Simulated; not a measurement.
Wanted: the native input for a run.

* Task: relaxation of cell and atoms
* Functional: PBE
* Potentials or basis: PseudoDojo stringent (PBE files)
* Cutoff: 1252 eV
* Density cutoff: 5007 eV
* k mesh: 7 × 7 × 7
* Occupations: fermi-dirac, width 0.05 eV
* Spin: no spin polarisation

Crystal: Al2O3.

```xyz
10
Lattice="2.3988 1.3849 4.4627 -2.3988 1.3849 4.4627 0.0000 -2.7699 4.4627" Properties=species:S:1:pos:R:3 pbc="T T T"
Al    0.0000    0.0000    9.2806
Al    0.0000    0.0000    4.1075
Al    0.0000    0.0000    6.6941
Al    0.0000    0.0000    0.0000
O    -0.6910   -1.2973    5.4640
O    -1.4690   -0.0502    7.9241
O     0.7780   -1.2471    7.9241
O    -0.7780    1.2471    5.4640
O     1.4690    0.0502    5.4640
O     0.6910    1.2973    7.9241
```

Measurements of this composition are mostly on another form, of space group No. 167.

One way to write it, as run:

input.yaml

```yaml
crystal:
  lattice:
    - [2.3988000139, 1.3849478338, 4.4627087]
    - [-2.3988000139, 1.3849478338, 4.4627087]
    - [0.0, -2.7698956675, 4.4627087]
  atoms:
    - { symbol: Al, position: [0.69319815, 0.69319815, 0.69319815] }
    - { symbol: Al, position: [0.30680185, 0.30680185, 0.30680185] }
    - { symbol: Al, position: [0.5, 0.5, 0.5] }
    - { symbol: Al, position: [0.0, 0.0, 0.0] }
    - { symbol: O, position: [0.10797252, 0.39603771, 0.72036147] }
    - { symbol: O, position: [0.27963853, 0.89202748, 0.60396229] }
    - { symbol: O, position: [0.60396229, 0.27963853, 0.89202748] }
    - { symbol: O, position: [0.39603771, 0.72036147, 0.10797252] }
    - { symbol: O, position: [0.72036147, 0.10797252, 0.39603771] }
    - { symbol: O, position: [0.89202748, 0.60396229, 0.27963853] }
hamiltonian:
  xc: pbe
  pseudopotentials: { kind: nc, accuracy: stringent }
kpoints:
  mp_grid: { grid: [7, 7, 7] }
scf:
  occupations: { method: fermi_dirac, width: 0.05 }
output:
  forces: true
  stress: true
  eigenvalues: true
relax:
  f_tol: 0.01
  max_steps: 40
  cell: { stress_tol: 0.05 }
```

Potentials or basis: PseudoDojo stringent (PBE files).

Launch:

```console
$ dft run input.yaml --threads 4 --pin off --max-ram 11264MiB --backend cpu --events-out ev --progress --plain --runs-dir out
```

Results of the run:

```yaml
Relaxed_volume: 9.18 Å³/atom
Relaxed_cell: a = 5.315 Å, b = 5.315 Å, c = 5.315 Å, α = 54.21°, β = 54.21°, γ = 54.21°
Space_group_after_relaxing_to_0.05_Å: R-3 (No. 148)
Energy_gained_by_relaxing: 6.2 meV/atom
Ionic_steps: 5
Pressure_after_relaxing: 0.0 GPa
Largest_force_after_relaxing: 0.008 eV/Å
Band_gap_on_the_k_mesh: 5.74 eV, indirect (least direct gap 5.76 eV)
```

Caveat: odd divisions of the mesh miss points on the zone boundary, where band edges often lie, so the gap on the mesh can be too wide; the plane-wave basis is chosen anew once the cell has moved, so the energies of steps on either side of that aren't comparable.

Wall time 65 s on 4 threads of Arm Neoverse V2, with other jobs on the host, peak memory 1.2 GiB.
